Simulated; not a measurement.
Point defect: Li interstitial in Ru

The calculation used an electronic-structure code, DFT PBE, scalar-relativistic, plane waves, PAW. Run with 420 eV cutoff, 4×4×4 k-mesh, shifted by half a step, Gaussian smearing of 0.10 eV, no spin polarisation.

Host crystal, relaxed:

```
Ru
1.0
     2.72000    0.00000    0.00000
    -1.36000    2.35559    0.00000
     0.00000    0.00000    4.29677
Ru
2
Direct
  0.33333 0.66667 0.25000
  0.66667 0.33333 0.75000
```

Supercell of 32 atoms, rows in host cell vectors: -3 -2 -1; 3 2 -1; 1 -2 1. Atoms relax at the host's cell from a start displaced at random by 0.06 Å near the defect, so other minima may exist. The cell is small, so energies carry finite-size errors of tenths of an eV. The host is a metal.

Defect: Li interstitial at (0.000, 0.000, 0.000) of the host cell, charge 0.

Q: Give the relaxed supercell.

A:
```
CELL_PARAMETERS angstrom
-5.43999 -4.71117 -4.29677
5.43999 4.71117 -4.29677
5.43999 -4.71117 4.29677
ATOMIC_POSITIONS crystal
Ru 0.45736 0.99875 0.70659
Ru 0.20754 0.87442 0.33245
Ru 0.46053 0.24962 0.95908
Ru 0.21261 0.12897 0.58055
Ru 0.46052 0.50078 0.21025
Ru 0.95053 0.99539 0.22587
Ru 0.20791 0.37540 0.83183
Ru 0.67813 0.85972 0.81775
Ru 0.45736 0.75011 0.45795
Ru 0.95917 0.24897 0.45824
Ru 0.21261 0.63139 0.08296
Ru 0.70941 0.12313 0.08333
Ru 0.95917 0.50026 0.70953
Ru 0.71710 0.37862 0.33781
Ru 0.95052 0.72400 0.95446
Ru 0.70941 0.62540 0.58560
Ru 0.29017 0.87531 0.91646
Ru 0.04041 0.74947 0.54156
Ru 0.32141 0.13871 0.18203
Ru 0.04905 0.00304 0.77393
Ru 0.29016 0.37303 0.41419
Ru 0.78695 0.86945 0.41924
Ru 0.04907 0.27446 0.04535
Ru 0.53905 0.74882 0.04072
Ru 0.28246 0.61982 0.66199
Ru 0.79204 0.12402 0.66735
Ru 0.04040 0.49818 0.29027
Ru 0.54222 0.99971 0.29321
Ru 0.78697 0.36705 0.91683
Ru 0.54221 0.24833 0.54184
Ru 0.79166 0.62303 0.16796
Ru 0.53904 0.49766 0.78955
Li 0.99977 0.99922 0.99988
```
Around the defect: 4 Ru at 2.08 Å, 2 Ru at 2.09 Å. The run ended with a moment of 0.00 μB (no spin polarisation).

Wall times, where recorded: PBE single point (32 atoms), 35 s on 4 threads of Intel Xeon Platinum 8259CL (Skylake/Cascade Lake); PBE relaxation (33 atoms), 12 min on 4 threads of Intel Xeon Platinum 8375C (Ice Lake). Launch command: `dft run input.yaml --threads 4 --pin off --max-ram 10240MiB --backend cpu --events-out ev --progress --plain --runs-dir out`. The times give a sense of scale, and aren't a controlled comparison. The machines were shared, so the times are rough. The program was a development build.
